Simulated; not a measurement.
# BaFeO3 (Pm-3m): notebook

The runs below take BaFeO3 through single point, with PBEsol.

Everything below comes from runs of the program. Logs are shortened: lines on timing, memory, paths and dates and some standing lists are left out, and cuts for length are marked.

## (1) The structure

It takes space group Pm-3m (No. 221, cubic). The conventional cell has a = 4.020 Å, b = 4.020 Å, c = 4.020 Å, α = 90.00°, β = 90.00°, γ = 90.00°. Ba (site symmetry m-3m) is surrounded by 12 O at 2.84 Å. Fe (site symmetry m-3m) has 6 O at 2.01 Å as nearest neighbours. O (site symmetry 4/mmm) is surrounded by 2 Fe at 2.01 Å.

## (2) Single point, PBEsol, collinear spin, ferromagnetic start

File input.yaml:

```yaml
crystal:
  lattice:
    - [4.02, 0.0, 0.0]
    - [0.0, 4.02, 0.0]
    - [0.0, 0.0, 4.02]
  atoms:
    - { symbol: Ba, position: [0.0, 0.0, 0.0] }
    - { symbol: Fe, position: [0.5, 0.5, 0.5], spin: 4.5 }
    - { symbol: O, position: [0.5, 0.0, 0.5] }
    - { symbol: O, position: [0.0, 0.5, 0.5] }
    - { symbol: O, position: [0.5, 0.5, 0.0] }
hamiltonian:
  xc: pbesol
  pseudopotentials: { kind: paw }
magnetization:
  spin_polarized: true
  initial_magnetization: 4.5
  spin_locking: { lock_magnetization: hard }
kpoints:
  mp_grid: { grid: [6, 6, 6] }
scf:
  occupations: { method: fermi_dirac, width: 0.05 }
  lower_state_search: "off"
output:
  forces: true
  stress: true
  eigenvalues: true
  write_density: true
  write_potential: true
  elf: true
  volumetric_format: npy
```

Potentials or basis: built-in PAW.

Started as:

```console
> dft run input.yaml --threads 2 --pin off --max-ram 5632MiB --backend cpu --events-out ev --progress --plain --runs-dir out
```

Standard output:

```text
Warning: output.stress: scf.convergence.dr2_threshold = 1e-7 eV (the SCF's general default) is looser than the 5e-10 eV advised for a printed stress (1e-10 eV for each atom of the cell: 5). What an SCF threshold leaves in a stress goes as its square root, and in the free energy as the threshold itself, and one threshold admits the most on a small cell: of the crystals measured, under no hybrid functional and no lock of the moments, on runs that ended without the residual-converged pass, on stresses that held no estimate of that error, the worst erred by over 100 MPa in a component at 1e-7 eV an atom and by under 5 at 1e-10. Set scf.convergence.dr2_threshold to 5e-10 eV or tighter. The threshold is an SCF's pass mark: one that does not reach it within its budget of iterations ends unconverged, or closes short of it on a stop that the run arms, and scf.convergence.dr2_threshold's page says what that costs each kind of run
Warning: RAYON_NUM_THREADS=2 ignored (pool sized by the plan → 2); use --threads N
Engine: dft, x86_64-unknown-linux-gnu
Pseudopotentials: kind: paw
Pseudopotential: Ba, paw, valence charge 10, recommended cutoff 420 eV (normal), Ba.paw
Pseudopotential: Fe, paw, valence charge 16, recommended cutoff 420 eV (normal), Fe.paw
Pseudopotential: O, paw, valence charge 6, recommended cutoff 420 eV (normal), O.paw
Functional definition: PBEsol
  exchange = pbesol_x
  correlation = pbesol_c
Crystal: 5 atoms, lattice volume = 64.965 Å³
Basis set: ecut = 420 eV, 1309 PW (Γ), exchange–correlation on 54×54×54 points (8 copies of the dense FFT grid, shifted against one another)
Bands: 30, of which v1, the nominal top of the filled ones, is band 22 counted from 1 (21 counted from 0)
Symmetry: 48 space group operations
Space group: Pm-3m (ITA 221), of the structure as read, at distance tolerance 4.0e-5 Å
Magnetic group: BNS 221.92 (UNI 1594), of the structure as read, at distance tolerance 4.0e-5 Å
k-points: 20 of 216
Non-local potential: Ba, projectors of the file, l = 0: 3, l = 1: 2, l = 2: 2, l = 3: 2
Non-local potential: Fe, projectors of the file, l = 0: 3, l = 1: 2, l = 2: 3, l = 3: 1
Non-local potential: O, projectors of the file, l = 0: 2, l = 1: 2, l = 2: 1
PAW form: soft (Blöchl's): semilocal exchange-correlation on the pseudo side does not see the compensation charge
PAW frozen core: Ba, regenerated for the run's functional, and the local potential with it (the file was generated under x = pbe(κ = 0.804, μ = 0.2195149727645171), c = pbe(β = 0.06672455060314922))
PAW frozen core: Fe, regenerated for the run's functional, and the local potential with it (the file was generated under x = pbe(κ = 0.804, μ = 0.2195149727645171), c = pbe(β = 0.06672455060314922))
PAW frozen core: O, regenerated for the run's functional, and the local potential with it (the file was generated under x = pbe(κ = 0.804, μ = 0.2195149727645171), c = pbe(β = 0.06672455060314922))
PAW one-centre angular grid: Ba, 194 points (default); XC on 64 Gauss nodes
PAW one-centre angular grid: Fe, 590 points (default); XC on 64 Gauss nodes
PAW one-centre angular grid: O, 110 points (default); XC on 64 Gauss nodes
Initial density: superposition of atomic densities (chi_scale 0.1, normalization cell, long waves kept (reshape's long-wave potential 0.00 eV rms))
Starting moments: Σ|m| = 4.5 μB on 1 of 5 sites
Initial wavefunctions: pseudopotential atomic-orbital guess
Functional: x = pbesol(κ = 0.804, μ = 0.12345679012345678), c = pbesol(β = 0.046)
SCF iter   1: F=—  HF=-11996.597449 eV  |F-HF|=—  |Δ(HF+E_count)|=         —  Δρ=6.80e-2 (↑3.61e-2 ↓6.80e-2)  dr2=4.37e0  dr2_m=6.96e-1  M=4.500 μB ∫|m|=4.500 μB  β_m=0.30  ethr=3.10e-3  ⟨swp⟩=9.8  Hψ=6541  notcnv=0
preconditioner: auto → Kerker (q_TF=auto, 2.557 Å⁻¹)  [metal: Δε(μ)=0.075 eV  Ē_g=11.310 eV  σ=0.050 eV  W_gap=0.34  n_scr=18 (ndim 8)  ℏωp=26.9 eV  f_vac=0.000  D(μ)=2.69/eV (n_scr^D=26)]
spin=Collinear: Kerker preconditioning applied to the charge; magnetization (m = ρ↑ − ρ↓) channel mixes plain (no charge-response kernel on spin).
SCF iter   2: F=—  HF=-11996.220659 eV  |F-HF|=—  |Δ(HF+E_count)|=   3.77e-1  Δρ=3.18e-2 (↑3.18e-2 ↓2.47e-2)  dr2=1.99e0  dr2_m=1.74e-1  M=4.500 μB ∫|m|=4.506 μB  β_m=0.39  ethr=3.10e-3  ⟨swp⟩=2.5  Hψ=2247  notcnv=0  defer=91
SCF iter   3: F=—  HF=-11996.151390 eV  |F-HF|=—  |Δ(HF+E_count)|=   6.93e-2  Δρ=2.15e-2 (↑1.81e-2 ↓2.15e-2)  dr2=8.02e-1  dr2_m=1.35e-1  M=4.500 μB ∫|m|=4.503 μB  β_m=0.63  ethr=3.10e-3  ⟨swp⟩=3.0  Hψ=1657  notcnv=0  defer=91
SCF iter   4: F=—  HF=-11996.019201 eV  |F-HF|=—  |Δ(HF+E_count)|=   1.32e-1  Δρ=7.63e-3 (↑7.63e-3 ↓6.05e-3)  dr2=1.35e-1  dr2_m=1.71e-2  M=4.500 μB ∫|m|=4.506 μB  β_m=0.69  ethr=1.82e-3  ⟨swp⟩=3.2  Hψ=2225  notcnv=0  defer=100
SCF iter   5: F=—  HF=-11995.990646 eV  |F-HF|=—  |Δ(HF+E_count)|=   2.86e-2  Δρ=1.12e-2 (↑2.81e-3 ↓1.12e-2)  dr2=1.07e-1  dr2_m=1.32e-2  M=4.500 μB ∫|m|=4.509 μB  β_m=0.85  ethr=3.06e-4  ⟨swp⟩=3.0  Hψ=2315  notcnv=0  defer=109
SCF iter   6: F=—  HF=-11995.981580 eV  |F-HF|=—  |Δ(HF+E_count)|=   9.07e-3  Δρ=1.95e-3 (↑7.35e-4 ↓1.95e-3)  dr2=1.39e-3  dr2_m=9.49e-4  M=4.500 μB ∫|m|=4.511 μB  β_m=0.76  ethr=2.44e-4  ⟨swp⟩=2.2  Hψ=1548  notcnv=0  defer=109
SCF iter   7: F=—  HF=-11995.982018 eV  |F-HF|=—  |Δ(HF+E_count)|=   4.37e-4  Δρ=1.86e-3 (↑2.82e-4 ↓1.86e-3)  dr2=2.51e-3  dr2_m=4.66e-4  M=4.500 μB ∫|m|=4.511 μB  β_m=0.76  ethr=3.15e-6  ⟨swp⟩=2.2  Hψ=1828  notcnv=0  defer=109
SCF iter   8: F=—  HF=-11995.981839 eV  |F-HF|=—  |Δ(HF+E_count)|=   1.79e-4  Δρ=9.70e-5 (↑9.70e-5 ↓9.11e-5)  dr2=1.83e-5  dr2_m=6.83e-7  M=4.500 μB ∫|m|=4.511 μB  β_m=0.88  ethr=3.15e-6  ⟨swp⟩=1.5  Hψ=1320  notcnv=0  defer=109
SCF iter   9: F=—  HF=-11995.981842 eV  |F-HF|=—  |Δ(HF+E_count)|=   2.63e-6  Δρ=5.26e-5 (↑2.30e-5 ↓5.26e-5)  dr2=3.70e-6  dr2_m=3.40e-7  M=4.500 μB ∫|m|=4.511 μB  β_m=0.94  ethr=4.16e-8  ⟨swp⟩=2.1  Hψ=1887  notcnv=0  defer=109
SCF iter  10: F=—  HF=-11995.981842 eV  |F-HF|=—  |Δ(HF+E_count)|=   2.43e-8  Δρ=1.16e-5 (↑6.23e-6 ↓1.16e-5)  dr2=2.48e-7  dr2_m=1.31e-8  M=4.500 μB ∫|m|=4.511 μB  β_m=0.97  ethr=8.41e-9  ⟨swp⟩=1.8  Hψ=1330  notcnv=0  defer=109
SCF iter  11: F=-11995.981842 eV  HF=-11995.981842 eV  |F-HF|=8.63e-9  |Δ(HF+E_count)|=   3.20e-8  Δρ=2.75e-6 (↑1.92e-6 ↓2.75e-6)  dr2=1.60e-8  dr2_m=2.43e-10  M=4.500 μB ∫|m|=4.511 μB  ethr=2.27e-10  ⟨swp⟩=16.4  Hψ=9342  notcnv=0
SCF 1 converged in 11 iterations: F = -11995.981842 eV  dr2 = 1.60e-8
SCF converged after 11 iterations
Stability checked in part: among states of this total moment the steps that led to this state did not find it unstable. No probe was made; neither looks for a lower state of another moment (fixed_total_moment; see scf.lower_state_search)
Magnetization: 4.5000 μB (24.2500 up, 19.7500 down)
Absolute magnetization: 4.5106 μB (∫|ρ↑−ρ↓|, with the PAW one-centre terms)
Spin contamination: 0.0447 ħ² per cell (⟨S²⟩ above its minimum at these occupations)
Per-site moments (μB) at R_I (Å): [(0.00977787152811364, 1.1725598199025924), (3.2358989716699402, 0.8291249999999999), (0.29506966679912877, 0.8291249999999999), (0.2950696667991275, 0.8291249999999999), (0.29506966679912744, 0.8291249999999999)]
Free energy (F): -11995.981842 eV
Harris-Foulkes:  -11995.981842 eV  (|F-HF|=8.63e-9)
Internal energy: -11995.961142 eV  (E = F + TS)
E sigma→0 (E₀):  -11995.971492 eV
Entropy (-TS):   -0.020699 eV (-4.140 meV/atom)
Fermi energy:    10.082557 (↑ 10.534113, ↓ 9.631001) eV
--- Per-component energies (eV) ---
  E_band       = -329.989367
  E_kinetic    = 1026.851450
  E_local      = -4221.307880  (includes V_loc(G=0)·N_el)
  E_nonlocal   = 425.257944
  E_hartree    = 1718.797611
  E_xc         = -500.153458
  E_vxc        = -564.350994  (∫ρ·V_xc dr)
  E_paw        = -6928.477941  (= ΣΔE_a)
  E_vpaw       = -434.050797  (= ΣTr[D̂ρ^β])
  E_aug_tail   = 0.007647  (compensation charges beyond the density's cutoff)
  E_ewald      = -3517.373015
  E_core_change = 0.436499  (= ΣΔE_core)
  E_smearing   = -0.020699  (= −TS)
  E_closure    = -0.000000  (closes the sum)
  Σ components = -11995.981842   (vs F -11995.981842, Δ=0.00e0)
--- Forces (eV/Å), atoms counted from 1 ---
  atom   1  Ba    -0.00000000    -0.00000000    -0.00000000
  atom   2  Fe     0.00000000     0.00000000     0.00000000
  atom   3  O     -0.00000000    -0.00000000     0.00000000
  atom   4  O      0.00000000     0.00000000     0.00000000
  atom   5  O     -0.00000000    -0.00000000    -0.00000000
  max |Σ_I F_I| component: 3.81e-29 eV/Å
--- Stress (GPa, compression-positive) ---
       -8.999023      -0.000000       0.000000
        0.000000      -8.999023       0.000000
        0.000000       0.000000      -8.999023
  P = ⅓ Tr σ = -8.9990 GPa (-89.990 kbar)
--- Band table (eV; the first three rows and the last of 40) ---
  k-point 0 ↑: bands = ["-79.8677", "-45.9702", "-45.9702", "-45.9702", "-14.9369", "-7.6988", "-6.6995", "-6.6995", "-0.1440", "-0.1440", "-0.1440", "6.3017", "6.3017", "6.3017", "6.4720", "6.4720", "6.4720", "7.5330", "7.5330", "8.2164", "8.2164", "8.2164", "9.1371", "9.1371", "9.1371", "14.7454", "14.7454", "15.9480", "17.7666", "17.7666"]
  k-point 1 ↑: bands = ["-79.8677", "-45.9704", "-45.9702", "-45.9702", "-14.9085", "-7.7038", "-6.7521", "-6.6919", "-0.0949", "-0.0949", "-0.0407", "5.4896", "6.1955", "6.1955", "6.3586", "6.3586", "6.4762", "7.5332", "7.8298", "8.0257", "8.3082", "8.3082", "9.0998", "9.0998", "9.2438", "15.1875", "15.2447", "16.5841", "17.8240", "18.1266"]
  k-point 2 ↑: bands = ["-79.8677", "-45.9709", "-45.9702", "-45.9702", "-14.8503", "-7.7544", "-6.8063", "-6.6768", "0.0081", "0.0081", "0.1601", "4.5301", "6.0191", "6.0191", "6.1091", "6.1091", "6.4844", "7.5337", "7.5682", "7.6873", "8.4317", "8.4317", "9.0906", "9.0906", "9.7073", "16.1131", "16.4054", "17.9527", "18.1677", "18.8600"]
  k-point 19 ↓: bands = ["-75.8184", "-42.0180", "-42.0180", "-42.0180", "-14.6627", "-6.3536", "-6.3536", "-6.3536", "-0.7645", "-0.7645", "-0.7645", "4.0863", "5.8898", "5.8898", "7.4184", "7.4184", "7.4184", "9.8719", "9.8719", "9.8719", "11.7338", "11.7338", "11.7338", "14.2071", "14.2071", "16.3608", "16.3608", "16.3608", "20.0724", "20.0724"]
```

Run time: 1.4 s. Hardware: 2 threads of AMD EPYC 9R45 (Zen 5), shared host; peak memory 0.44 GiB.

What came out:

| Property | Result |
| --- | --- |
| Free energy | -11995.9818 eV |
| Pressure | -9.0 GPa |
| Net moment | 4.50 μB per cell |
| Absolute moment | 4.51 μB per cell |
| Site moments | Ba +0.01; Fe +3.24; O +0.30 μB |

Caveat: the pressure holds a Pulay correction of +0.6 GPa for the finite cutoff; the total moment is fixed, so each spin has its own Fermi level; a cell with one magnetic atom can't hold antiferromagnetic order, which such compounds often take; the PAW data sets come from PBE, with cores solved anew for the run's functional, which leaves a small shift of forces and pressure; the thresholds are loose for stress. The run has no spin-orbit coupling, so splittings on Ba are missing.

## (3) Single point, PBEsol, collinear spin, ferromagnetic start

input.yaml, as its differences from that of step 2:

```diff
@@ -7,3 +7,3 @@
     - { symbol: Ba, position: [0.0, 0.0, 0.0] }
-    - { symbol: Fe, position: [0.5, 0.5, 0.5], spin: 4.5 }
+    - { symbol: Fe, position: [0.5, 0.5, 0.5], spin: 6.0 }
     - { symbol: O, position: [0.5, 0.0, 0.5] }
@@ -16,3 +16,3 @@
   spin_polarized: true
-  initial_magnetization: 4.5
+  initial_magnetization: 6.0
   spin_locking: { lock_magnetization: hard }
```

Potentials or basis: built-in PAW.

Started as:

```console
> dft run input.yaml --threads 2 --pin off --max-ram 5632MiB --backend cpu --events-out ev --progress --plain --runs-dir out
```

Standard output:

```text
Warning: output.stress: scf.convergence.dr2_threshold = 1e-7 eV (the SCF's general default) is looser than the 5e-10 eV advised for a printed stress (1e-10 eV for each atom of the cell: 5). What an SCF threshold leaves in a stress goes as its square root, and in the free energy as the threshold itself, and one threshold admits the most on a small cell: of the crystals measured, under no hybrid functional and no lock of the moments, on runs that ended without the residual-converged pass, on stresses that held no estimate of that error, the worst erred by over 100 MPa in a component at 1e-7 eV an atom and by under 5 at 1e-10. Set scf.convergence.dr2_threshold to 5e-10 eV or tighter. The threshold is an SCF's pass mark: one that does not reach it within its budget of iterations ends unconverged, or closes short of it on a stop that the run arms, and scf.convergence.dr2_threshold's page says what that costs each kind of run
Warning: RAYON_NUM_THREADS=2 ignored (pool sized by the plan → 2); use --threads N
Engine: dft, x86_64-unknown-linux-gnu
Pseudopotentials: kind: paw
Pseudopotential: Ba, paw, valence charge 10, recommended cutoff 420 eV (normal), Ba.paw
Pseudopotential: Fe, paw, valence charge 16, recommended cutoff 420 eV (normal), Fe.paw
Pseudopotential: O, paw, valence charge 6, recommended cutoff 420 eV (normal), O.paw
Functional definition: PBEsol
  exchange = pbesol_x
  correlation = pbesol_c
Crystal: 5 atoms, lattice volume = 64.965 Å³
Basis set: ecut = 420 eV, 1309 PW (Γ), exchange–correlation on 54×54×54 points (8 copies of the dense FFT grid, shifted against one another)
Bands: 30, of which v1, the nominal top of the filled ones, is band 22 counted from 1 (21 counted from 0)
Symmetry: 48 space group operations
Space group: Pm-3m (ITA 221), of the structure as read, at distance tolerance 4.0e-5 Å
Magnetic group: BNS 221.92 (UNI 1594), of the structure as read, at distance tolerance 4.0e-5 Å
k-points: 20 of 216
Non-local potential: Ba, projectors of the file, l = 0: 3, l = 1: 2, l = 2: 2, l = 3: 2
Non-local potential: Fe, projectors of the file, l = 0: 3, l = 1: 2, l = 2: 3, l = 3: 1
Non-local potential: O, projectors of the file, l = 0: 2, l = 1: 2, l = 2: 1
PAW form: soft (Blöchl's): semilocal exchange-correlation on the pseudo side does not see the compensation charge
PAW frozen core: Ba, regenerated for the run's functional, and the local potential with it (the file was generated under x = pbe(κ = 0.804, μ = 0.2195149727645171), c = pbe(β = 0.06672455060314922))
PAW frozen core: Fe, regenerated for the run's functional, and the local potential with it (the file was generated under x = pbe(κ = 0.804, μ = 0.2195149727645171), c = pbe(β = 0.06672455060314922))
PAW frozen core: O, regenerated for the run's functional, and the local potential with it (the file was generated under x = pbe(κ = 0.804, μ = 0.2195149727645171), c = pbe(β = 0.06672455060314922))
[... 31 lines left out ...]
Free energy (F): -11994.580545 eV
Harris-Foulkes:  -11994.580545 eV  (|F-HF|=8.86e-10)
Internal energy: -11994.562470 eV  (E = F + TS)
E sigma→0 (E₀):  -11994.571507 eV
Entropy (-TS):   -0.018075 eV (-3.615 meV/atom)
Fermi energy:    10.846687 (↑ 13.490868, ↓ 9.459689) eV
--- Per-component energies (eV) ---
  E_band       = -316.485901
  E_kinetic    = 1027.491179
  E_local      = -4238.132567  (includes V_loc(G=0)·N_el)
  E_nonlocal   = 432.709962
  E_hartree    = 1732.400099
  E_xc         = -499.703517
  E_vxc        = -563.769572  (∫ρ·V_xc dr)
  E_paw        = -6932.398767  (= ΣΔE_a)
  E_vpaw       = -439.591072  (= ΣTr[D̂ρ^β])
  E_aug_tail   = 0.007658  (compensation charges beyond the density's cutoff)
  E_ewald      = -3517.373015
  E_core_change = 0.436499  (= ΣΔE_core)
  E_smearing   = -0.018075  (= −TS)
  E_closure    = -0.000000  (closes the sum)
  Σ components = -11994.580545   (vs F -11994.580545, Δ=0.00e0)
--- Forces (eV/Å), atoms counted from 1 ---
  atom   1  Ba    -0.00000000    -0.00000000    -0.00000000
  atom   2  Fe     0.00000000     0.00000000     0.00000000
  atom   3  O      0.00000000    -0.00000000     0.00000000
  atom   4  O      0.00000000     0.00000000     0.00000000
  atom   5  O      0.00000000     0.00000000     0.00000000
  max |Σ_I F_I| component: 1.64e-28 eV/Å
--- Stress (GPa, compression-positive) ---
        1.962775       0.000000       0.000000
       -0.000000       1.962775       0.000000
        0.000000       0.000000       1.962775
  P = ⅓ Tr σ = 1.9628 GPa (19.628 kbar)
--- Band table (eV; the first three rows and the last of 40) ---
  k-point 0 ↑: bands = ["-79.1777", "-45.3084", "-45.3084", "-45.3084", "-15.0515", "-7.8433", "-6.8586", "-6.8586", "-0.2550", "-0.2550", "-0.2550", "6.2559", "6.2559", "6.2559", "7.0464", "7.0464", "7.0464", "7.9885", "7.9885", "7.9885", "8.0621", "8.0621", "8.9567", "8.9567", "8.9567", "14.6441", "14.6441", "15.9317", "17.7011", "17.7011"]
  k-point 1 ↑: bands = ["-79.1777", "-45.3087", "-45.3084", "-45.3084", "-15.0232", "-7.8490", "-6.9124", "-6.8511", "-0.2054", "-0.2054", "-0.1518", "5.6105", "6.1905", "6.1905", "6.7696", "6.7696", "7.0513", "7.8034", "7.9007", "8.0633", "8.1786", "8.1786", "8.9523", "8.9523", "9.3680", "15.0766", "15.1426", "16.5629", "17.7526", "18.0487"]
  k-point 2 ↑: bands = ["-79.1777", "-45.3092", "-45.3084", "-45.3084", "-14.9650", "-7.9000", "-6.9705", "-6.8361", "-0.1014", "-0.1014", "0.0485", "4.7329", "6.0237", "6.0237", "6.4056", "6.4056", "7.0612", "7.4052", "7.4748", "8.0641", "8.3073", "8.3073", "9.0584", "9.0584", "10.0036", "15.9837", "16.2969", "17.8672", "18.1510", "18.7554"]
  k-point 19 ↓: bands = ["-74.4338", "-40.6784", "-40.6784", "-40.6784", "-14.7796", "-6.0470", "-6.0470", "-6.0470", "-0.8589", "-0.8589", "-0.8589", "4.5179", "6.6301", "6.6301", "7.7329", "7.7329", "7.7329", "10.0833", "10.0833", "10.0833", "12.6691", "12.6691", "12.6691", "15.3445", "15.3445", "16.3509", "16.3509", "16.3509", "19.9574", "19.9574"]
```

rho_z.tsv:

```text
# z_ang	rho[e/angstrom^3]	rho_spin[e/angstrom^3]
# format = dft-planar-average/11
# lattice	4.020000000	0.000000000	0.000000000
# lattice	0.000000000	4.020000000	0.000000000
# lattice	0.000000000	0.000000000	4.020000000
# sites	5
# site	56	0.000000000	0.000000000	0.000000000
# site	26	2.010000000	2.010000000	2.010000000
# site	8	2.010000000	0.000000000	2.010000000
# site	8	0.000000000	2.010000000	2.010000000
# site	8	2.010000000	2.010000000	0.000000000
0.000000	7.287278e-1	5.309588e-2
0.148889	6.978762e-1	4.650989e-2
0.297778	6.134210e-1	3.169394e-2
0.446667	5.017442e-1	1.693397e-2
0.595556	3.934435e-1	6.948135e-3
0.744444	3.035494e-1	2.837482e-3
[... 19 lines left out ...]
3.722222	6.134210e-1	3.169394e-2
3.871111	6.978762e-1	4.650989e-2
```

v_z.tsv:

```text
# z_ang	v_es[eV]	v_tot_up[eV]	v_tot_dn[eV]
# format = dft-planar-average/11
# xc	pbesol
# density_cutoff_ev	1680
# datasets	Ba=:simpson_from_first_knot:soft:shift=-1146388	Fe=:simpson_from_first_knot:soft:shift=-844433	O=:simpson_from_first_knot:soft:shift=-234619
# lattice	4.020000000	0.000000000	0.000000000
# lattice	0.000000000	4.020000000	0.000000000
# lattice	0.000000000	0.000000000	4.020000000
# sites	5
# site	56	0.000000000	0.000000000	0.000000000
# site	26	2.010000000	2.010000000	2.010000000
# site	8	2.010000000	0.000000000	2.010000000
# site	8	0.000000000	2.010000000	2.010000000
# site	8	2.010000000	2.010000000	0.000000000
0.000000	3.797345e-1	-1.243511e1	-1.221163e1
0.148889	8.487334e-1	-1.180780e1	-1.159547e1
0.297778	2.190408e0	-1.000460e1	-9.845844e0
0.446667	4.105864e0	-7.388448e0	-7.298082e0
0.595556	6.398219e0	-4.270757e0	-4.268977e0
0.744444	8.406586e0	-1.520361e0	-1.579933e0
[... 19 lines left out ...]
3.722222	2.190408e0	-1.000460e1	-9.845844e0
3.871111	8.487334e-1	-1.180780e1	-1.159547e1
```

It took 1.7 s on 2 threads of AMD EPYC 9R45 (Zen 5), shared host; peak memory 0.45 GiB.

What came out:

```
Free energy     : -11994.5805 eV
Pressure        : 2.0 GPa
Net moment      : 6.00 μB per cell
Absolute moment : 6.02 μB per cell
Site moments    : Ba +0.01; Fe +3.79; O +0.57 μB
```

Caveat: the pressure holds a Pulay correction of +0.6 GPa for the finite cutoff; the total moment is fixed, so each spin has its own Fermi level; a cell with one magnetic atom can't hold antiferromagnetic order, which such compounds often take; the PAW data sets come from PBE, with cores solved anew for the run's functional, which leaves a small shift of forces and pressure; the thresholds are loose for stress.
